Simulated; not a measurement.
**One structure, 3 elements: AlAs, GaAs, InAs**

Plane-wave DFT with scalar-relativistic PAW potentials, cutoff 500 eV, Γ-centred meshes chosen by cell and gap, Gaussian smearing with energies taken to zero width. Every cell was relaxed (cell and atoms) in a run of its own, within the symmetry of its start. Functional: r2SCAN.

All members share space group P6_3mc and the same sites; only the element on one set of sites changes (Al, Ga, In). Members needn't be the stable form of their composition. Energies over the elements, where given, are against the elements' standard states in the same functional (H₂, N₂, O₂ and halogens uncorrected, Hg as a solid). The first member:

Space group P6_3mc (No. 186). a = 4.005 Å, b = 4.005 Å, c = 6.591 Å, α = 90.00°, β = 90.00°, γ = 120.00°
```csv
atom,site,symmetry,x,y,z
Al,2b,3m.,0.3333,0.6667,0.0009
As,2b,3m.,0.3333,0.6667,0.3751
```

```csv
compound,V (Å³/atom),a (Å),c (Å),gap on mesh (eV),energy over elements (eV/atom)
AlAs,22.88,4.005,6.591,2.17,-0.618
InAs,28.48,4.310,7.082,0.14,-0.381
```

Predict the member with Ga.

V (Å³/atom) 22.75, a (Å) 3.993, c (Å) 6.588, gap on mesh (eV) 0.96, energy over elements (eV/atom) -0.442. Interpolating linearly in period between Al and In would give 25.68 Å³/atom (12.9 % too large) and a gap of 1.16 eV, with -0.500 eV/atom over the elements. Over the whole series the volume has no steady trend down the group (least for Ga); the gap narrows; binding against the elements weakens. Ga is no larger than Al here (22.75 against 22.88 Å³/atom), as one expects from the filled 3d shell's poor screening.

An odd mesh misses points on the zone edge, so a gap read on it can be too wide.

Cost: 7 timed runs behind this took 4.1 s to 2.8 min of wall time each (median 47 s), on one thread of various Intel Xeon processors (where recorded). Launch command of the longest: `dft run input.yaml --threads 1 --pin off --max-ram 2560MiB --backend cpu --events-out ev --progress --plain --runs-dir out`. Some hosts were shared, and the program was a development build.
